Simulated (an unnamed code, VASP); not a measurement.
**TiPt in VASP and in the unnamed code**

```xyz
4
Lattice="4.6003 0.0000 0.0000 0.0000 2.7682 0.0000 0.0000 0.0000 4.8503" Properties=species:S:1:pos:R:3 pbc="T T T"
Ti    1.1501    1.3841    3.3893
Ti    3.4502    1.3841    1.4610
Pt    1.1501    0.0000    0.9109
Pt    3.4502    0.0000    3.9394
```

The cell comes from a database or a generator and needn't be the stable form of this composition.

Alike in both runs: task relaxation of cell and atoms; functional PBE; k mesh 4 × 6 × 4; occupations gaussian, width 0.1 eV; no spin polarisation.

|  | VASP | unnamed code |
| --- | --- | --- |
| version | VASP 6.6.1 | unnamed code |
| potentials or method | VASP PAW PBE potentials, release 64 (Ti_sv, Pt) | scalar-relativistic, plane waves, PAW |
| plane-wave cutoff (eV) | 600 | 420 |
| valence electrons in the cell | 44 | 60 |

VASP gave:

```
gap on the k mesh at the Fermi level, each at its own relaxed structure (eV) : none
relaxed volume (Å³/atom)                                                     : 15.66
relaxed cell length with the largest relative difference (Å)                 : 4.888
energy change over the relaxation (meV/atom)                                 : -3
```

Q: What did the unnamed code give for the same quantities?

A: gap on the k mesh at the Fermi level, each at its own relaxed structure (eV): none; relaxed volume (Å³/atom): 15.69; relaxed cell length with the largest relative difference (Å): 4.895; energy change over the relaxation (meV/atom): -3.

A gap of «none» marks a metal or a gap that the smearing closes. The two sets of potentials don't hold the same shells in valence. The unnamed code warned: «structure_snapped_to_symmetry».

Caveats: the k mesh is coarse (spacing up to 0.38 Å⁻¹), so the values aren't converged. The runs have no spin-orbit coupling, so splittings on Pt are missing.
